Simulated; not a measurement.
The system is Ta2O5.

```
Ta O
1.0
     4.41862   -3.32676    0.00000
     4.41862    3.32676    0.00000
    -4.17589    0.00000    4.45973
Ta O
2 5
Direct
  0.79473 0.76807 0.88091
  0.23193 0.20527 0.11909
  0.01684 0.50278 0.03111
  0.10721 0.08208 0.27369
  0.91792 0.89279 0.72631
  0.49722 0.98316 0.96889
  0.54314 0.45686 0.50000
```

The cell comes from a database or a generator and needn't be the stable form of this composition.

| Item | Value |
| --- | --- |
| Program | unnamed code |
| Task | relaxation of cell and atoms |
| Functional | BLYP |
| Potentials or basis | built-in PAW |
| Cutoff | 420 eV (not typed: the program's choice for these potentials) |
| k mesh | 6 × 6 × 6 |
| Occupations | fermi-dirac, width 0.05 eV |
| Spin | no spin polarisation |

At the start: volume 18.73 Å³/atom.

Q: Where does the relaxation end?

A: It ends after 9 steps and the volume is 19.12 Å³/atom (+2.1 %); space group C2/m (No. 12, to 0.05 Å).

The path:
```
step  energy change (eV)  largest force (eV/Å)  volume (Å³)
   1              0.0000                0.1455       131.11
   2             -0.0038                0.2536       134.19
   3             -0.0119                0.1088       134.04
   4             -0.0306                0.0837       133.81
   5             -0.0315                0.0349       133.70
   6             -0.0317                0.0034       133.67
   7             -0.0419                0.0034       133.67
   8             -0.0415                0.0043       133.85
   9             -0.0421                0.0044       133.85
```

Final structure:
```
CELL_PARAMETERS angstrom
4.40420 -3.36472 0.02903
4.40420 3.36472 0.02903
-4.13296 0.00000 4.48890
ATOMIC_POSITIONS crystal
Ta 0.79498 0.76385 0.87867
Ta 0.23615 0.20502 0.12133
O 0.01557 0.48443 0.00000
O 0.10819 0.07703 0.27118
O 0.92297 0.89181 0.72882
O 0.51557 0.98443 0.00000
O 0.51557 0.48443 0.50000
```

Caveat: the plane-wave basis is chosen anew once the cell has moved, so the energies of steps on either side of that aren't comparable; the pressure holds a Pulay correction of +0.5 GPa for the finite cutoff; the PAW data sets come from PBE, with cores solved anew for the run's functional, which leaves a small shift of forces and pressure.

A run of the BLYP cell relaxation behind this (7 atoms in its input) took 69 s of wall time on 4 threads of Arm Neoverse V1, with a peak memory of 0.6 GiB. Command: `dft run input.yaml --threads 4 --pin off --max-ram 11264MiB --backend cpu --events-out ev --progress --plain --runs-dir out`. The host was shared, so the time is rough. The program was a development build.
